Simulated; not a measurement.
## A point defect in Ga2Se3

All numbers below come from DFT PBEsol, scalar-relativistic, plane waves, PAW. (420 eV cutoff, 2×2×2 k-mesh, Gaussian smearing of 0.01 eV, collinear spin in charge 0 alone)

Host crystal, relaxed:

```
CELL_PARAMETERS angstrom
-1.91349 5.75987 2.76977
1.91349 -5.75987 2.76977
1.91349 5.75987 -2.76977
ATOMIC_POSITIONS crystal
Ga 0.66995 0.00977 0.66017
Ga 0.34960 0.00977 0.33983
Se 0.38603 0.22993 0.15610
Se 0.07383 0.22993 0.84390
Se 0.77060 0.27060 0.50000
```

Supercell of 45 atoms, rows in host cell vectors: 0 -3 -3; 1 0 1; -2 0 1. Atoms relax at the host's cell, keeping the symmetry that the supercell leaves at the site. The cell is small, so energies carry finite-size errors of tenths of an eV. The host's Kohn–Sham gap is 0.51 eV. Atoms are taken from and returned to the elements' standard states. Charged cells are corrected for image charges with the computed static dielectric tensor (mean 11.8) and aligned with the host's potential at far atoms (alignment terms reach 0.05 eV). No band-filling term is added, and the Fermi level counts from the host's valence band top.

Starting moments were lost in some runs.

The defect is a foreign atom on a Se site at (0.386, 0.230, 0.156) of the host cell.

| charge | E_f at the valence band top (eV) | over the neutral state (eV) | moment (μB) | largest move (Å) | atoms near the site |
| --- | --- | --- | --- | --- | --- |
| +1 | 0.53 | -0.58 | 0.00 | 0.27 | 1 Ga at 2.60 Å, 2 Ga at 2.67 Å |
| 0 | 1.11 | 0.00 | 0.00 | 0.28 | 1 Ga at 2.61 Å, 2 Ga at 2.65 Å |
| -1 | 2.18 | 1.07 | 0.00 | 0.29 | 1 Ga at 2.60 Å, 2 Ga at 2.66 Å |

Among the charges computed the stable one is +1 at the valence band top and stays so across the gap. In charge 0, -1 the extra carrier would gain by moving to a band edge of the host, so it isn't bound in the gap. In charge 0, -1 the cell has partly filled bands: a level of the defect may be part filled, the carrier may sit in the host's bands, or levels may cross between the k points, so transitions that involve it are doubtful. Other sites of the defect weren't tried.

Problem. Which element is it? Judge by the nearest distance in charge 0 and covalent radii.
A. Br
B. Y
C. Ta
D. P
E. Sc

Solution. A. The nearest neighbour is Ga at 2.61 Å, and the summed covalent radii with Ga are 2.42 Å for Br, 2.29 Å for P, 2.92 Å for Sc, 2.92 Å for Ta, 3.12 Å for Y, so Br fits best. Bonds can miss such sums by a tenth of an ångström or more.

Timing: 7 of the runs behind this (inputs of 3 to 45 atoms) took 4.8 s to 7.7 min of wall time each (median 48 s), on 1 to 4 threads of Arm Neoverse V2 or Intel Xeon 6975P-C (Granite Rapids), where recorded. Of these: PBEsol single point, 48 s on 4 threads; PBEsol relaxation (3 runs), 2.2 to 7.7 min each on 4 threads. Launch command of the longest: `dft run input.yaml --threads 4 --pin off --max-ram 10240MiB --backend cpu --events-out ev --progress --plain --runs-dir out`. This isn't a like-for-like benchmark. Some machines were shared, and the program was a development build.
